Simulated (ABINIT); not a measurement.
Input of an ABINIT 10.8.3 (patched build) run:

The input run.abi:

```
ndtset 2

pp_dirpath "./"
pseudos "Te.GGA_PBE-JTH.xml, Pd.GGA_PBE-JTH.xml"

acell 7.6278795021 7.6278795021 9.6871140601
rprim
     1.0000000000     0.0000000000     0.0000000000
    -0.5000000000     0.8660254038     0.0000000000
     0.0000000000     0.0000000000     1.0000000000
ntypat 2
znucl 52 46
natom 3
typat 1 1 2
xred
     0.6666666667     0.3333333333     0.7500000000
     0.3333333333     0.6666666667     0.2500000000
     0.0000000000     0.0000000000     0.0000000000

ecut 625.861884 eV
pawecutdg 45.0

ixc -106131

occopt 3
tsmear 0.05 eV

nstep 100

iomode 3
prtwf 0
prteig 0
prtebands 0
enunit 1
prtden1 1
prtvha1 1
prtvclmb1 1
prtpot1 1

kptopt1 1
ngkpt1 8 8 5
nshiftk1 1
shiftk1 0.0 0.0 0.0
nband1 19
tolvrs1 1.0e-9

iscf2 -2
getden2 1
nband2 23
nbdbuf2 2
tolwfr2 1.0e-12
kptopt2 -7
ndivsm2 5
prteig2 1
kptbounds2
     0.0000000000     0.0000000000     0.0000000000
     0.5000000000     0.0000000000     0.0000000000
     0.3333333333     0.3333333333     0.0000000000
     0.0000000000     0.0000000000     0.0000000000
     0.0000000000     0.0000000000     0.5000000000
     0.5000000000     0.0000000000     0.5000000000
     0.3333333333     0.3333333333     0.5000000000
     0.0000000000     0.0000000000     0.5000000000
```

Potentials or basis: JTH PAW PBE v2.0.

Command:

```bash
$ abinit run.abi > log 2>&1
```

Problem. Estimate the band gap on the k mesh.

Solution. None (metal or under the smearing width).

Problem. Predict the pressure.

Solution. 14.3 GPa.

Problem. Estimate the largest force.

Solution. 1.413 eV/Å.

Levels at the corners of the path, in eV from the Fermi level:
```
point  band 11  band 12  band 13  band 14  band 15  band 16  band 17  band 18  band 19  band 20
    Γ    -3.69    -2.43    -0.27    -0.27     0.78     0.78     1.67     3.26     5.32     6.61
    M    -3.47    -3.39    -3.23    -2.96    -2.54     0.12     2.28     3.94     6.14     6.55
    K    -4.16    -3.57    -1.88    -1.88    -1.61    -0.37    -0.37     4.07     6.92     8.03
    Γ    -3.69    -2.43    -0.27    -0.27     0.78     0.78     1.67     3.26     5.32     6.61
    A    -3.72    -1.95    -0.95    -0.91    -0.91     1.80     1.80     4.86     5.64     5.64
    L    -3.52    -3.40    -3.06    -2.28    -0.38     0.36     1.20     5.05     5.26     7.34
    H    -3.92    -3.66    -3.44    -2.74    -2.74     2.34     2.34     7.27     7.59     7.59
    A    -3.72    -1.95    -0.95    -0.91    -0.91     1.80     1.80     4.86     5.64     5.64
```

Caveat: the PAW data sets were made with another functional, which shifts forces and pressure a little; spin-orbit coupling is left out, which moves the levels of the heavy elements; the cell's inner coordinates are idealised or old, which leaves forces on the atoms.

The BLYP band structure behind this (3 atoms in its input) took 3.3 min (wall time) on one thread of Arm Neoverse V2. The host was shared, so the time is rough.
